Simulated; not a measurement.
25Mg nuclear quadrupole resonance in Mg2PbO4

Cell: a Materials Project structure (computed, not necessarily an observed phase), taken as it stands.

Space group Pbam (No. 55); a = 5.3633, b = 9.7731, c = 3.1865 Å.

```csv
site,Wyckoff,site symmetry,x,y,z
Mg,4g,..m,0.0542,0.3172,0.0000
Pb,2b,..2/m,0.0000,0.0000,0.5000
O7,4h,..m,0.1739,0.7967,0.5000
O8,4g,..m,0.2651,0.0475,0.0000
```

One atom of each set is listed.

Level of theory: DFT, r2SCAN, plane waves and PAW, scalar-relativistic, 500 eV cutoff, Γ-centred 5×3×8 k-points, Fermi–Dirac smearing 0.02 eV.

25Mg: I = 5/2, Q = 199.4 mb (year-2017 value). Static lattice, zero field.

(1) At which frequencies do the 25Mg NQR lines lie?

## Answers

(1) For I = 5/2 and η = 0 the lines are 3|C_Q|/20 and twice that; η pulls their ratio below 2. At large η the states mix, and weaker lines appear at sums of the main ones; lines under 5 % of the strongest are left out.

| site | atoms | V_zz (10²¹ V/m²) | C_Q (MHz) | η | line frequencies (MHz) |
| --- | --- | --- | --- | --- | --- |
| Mg | 4 | 1.53 | 7.39 | 0.87 | 1.79, 2.00, 3.79 |

At this cell the r2SCAN pressure is -6 GPa, so with r2SCAN the cell would shrink if it were relaxed. The entry's cell may itself be off. The largest force is 0.3 eV/Å, so the atoms aren't at the calculated equilibrium and relaxing them would move these values.

The run behind this (14 atoms in its input) took 57 s of wall time on one thread of Arm Neoverse V2. Launch command: `dft run input.yaml --threads 1 --pin off --max-ram 2560MiB --backend cpu --events-out ev --progress --plain --runs-dir out`. The host was shared with other jobs. The program was a development build.
